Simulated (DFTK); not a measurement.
**Cu3N in DFTK: convergence with k mesh**

The system is Cu3N.

```xyz
4
Lattice="3.8070 0.0000 0.0000 0.0000 3.8070 0.0000 0.0000 0.0000 3.8070" Properties=species:S:1:pos:R:3 pbc="T T T"
Cu    0.0000    0.0000    1.9035
Cu    0.0000    1.9035    0.0000
Cu    1.9035    0.0000    0.0000
N     0.0000    0.0000    0.0000
```

```yaml
Program: DFTK 0.8.2
Task: convergence study
Functional: PBEsol
Potentials_or_basis: SG15 1.2 (PBE)
Cutoff: 952 eV
k_mesh: 1 × 1 × 1
Occupations: fermi-dirac, width 0.05 eV
Spin: no spin polarisation
```

These are the settings of the first run; the series varies k mesh, with any setting tied to it.

Hardware: 1 thread of Intel(R) Xeon(R) Platinum 8375C CPU @ 2.90GHz (Ice Lake) (shared host).

```tsv
k mesh	energy less the tightest run, at zero smearing (meV/atom)	gap on the mesh (eV)	SCF cycles
1 × 1 × 1	-27.23	3.029	16
2 × 2 × 2	279.71	-	14
3 × 3 × 3	-21.54	1.535	15
4 × 4 × 4	16.60	0.142	14
5 × 5 × 5	-4.34	1.305	14
6 × 6 × 6	2.95	0.159	14
8 × 8 × 8	1.01	0.163	14
9 × 9 × 9	0.00	0.700	14
```

Not settled before the last step: the energy (to 1 meV/atom), the gap on the mesh (to 0.01 eV). Meshes of other sizes hit other points, so gaps and Fermi surfaces needn't settle smoothly. The tightest run that finished is the yardstick and may itself not be fully converged.

Caveat, for the tightest run too: the cutoff is short for these potentials, so energies and forces aren't converged, fitted volumes are rough and the log's stress (off by 3 to 10 GPa or more in trials) isn't used; an odd mesh through Γ misses points on the zone boundary, where band edges often lie.

Run times: 8 timed runs behind this took 18 s to 3.4 min of wall time each (median 67 s), on one thread of Intel Xeon Platinum 8375C (Ice Lake). Launch command: `julia --threads=1 run.jl`. The machines were shared, so the times are rough.
